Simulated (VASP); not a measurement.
Runs of VASP 6.6.1 on AsP. Symmetry: R3m, No. 160, trigonal system. The conventional cell has a = 3.685 Å, b = 3.685 Å, c = 9.979 Å, α = 90.00°, β = 90.00°, γ = 120.00°. As (site symmetry 3m) is surrounded by 3 P at 2.45 Å. P (site symmetry 3m) is surrounded by 3 As at 2.45 Å. The cell comes from a database or a generator and needn't be the stable form of this composition.

```tsv
task	level	potentials or basis	spin	cell	k mesh	cutoff (eV)	smearing	k mesh for the DOS	occupations for the DOS	grid for exact exchange (PRECFOCK)	exchange at q = 0	other keys	gap on the mesh (eV)	pressure (GPa)	largest force (eV/Å)
single point	PBE	VASP PAW PBE potentials, release 64 (As, P)	off	as given	9 × 9 × 9	500	gaussian 0.05 eV	-	-	-	-	-	none	-0.3	0.01
density of states	PBE+TS-HI	VASP PAW PBE potentials, release 64 (As, P)	off	volume scaled by 1.15	9 × 9 × 9	520	gaussian 0.05 eV	-	-	-	-	-	0.14	-9.5	0.74
electric field gradients	PBE+D4	VASP PAW PBE potentials, release 64 (As, P)	off	volume scaled by 0.96	9 × 9 × 9	500	fermi-dirac 0.05 eV	-	-	-	-	ISYM = 1; NBANDS = 29	none	-0.4	0.24
density of states	PBEsol0	VASP PAW PBE potentials, release 64 (As, P)	off	as given	5 × 5 × 5	520	tetrahedron	-	-	Normal	truncated	ISYM = 0; PREC = High	0.93	-6.0	(b)
atomic charges	r2SCAN+D3(BJ)	VASP PAW PBE potentials, release 64 (As, P_h)	off	as given	9 × 9 × 9	900	tetrahedron	-	-	-	-	-	none	-3.4	(a)
```

Question: Estimate the missing entries.

Answer: (a) 0.25; (b) 0.60.

Caveats: an odd mesh through Γ misses points on the zone boundary, where band edges often lie (some runs); pairwise dispersion overbinds metals, which lowers pressure and volume (some runs); the PAW data sets were made with another functional, which shifts forces and pressure a little (some runs); tetrahedron occupations give inexact forces and stress in metals (some runs).

A k mesh can miss the band edges, and the runs leave out spin-orbit coupling on As.

A gap of «none» marks a metal or a gap under the smearing width.

Time and hardware: 5 timed runs behind this (inputs of 2 atoms) needed 16 s to 13 min of wall time each (median 44 s), on one MPI rank of Intel Xeon 6975P-C (Granite Rapids). Of these: PBE single point, 16 s. Launch command of the longest: `mpirun -np 1 vasp_std > vasp.out`. The hosts were shared with other jobs.
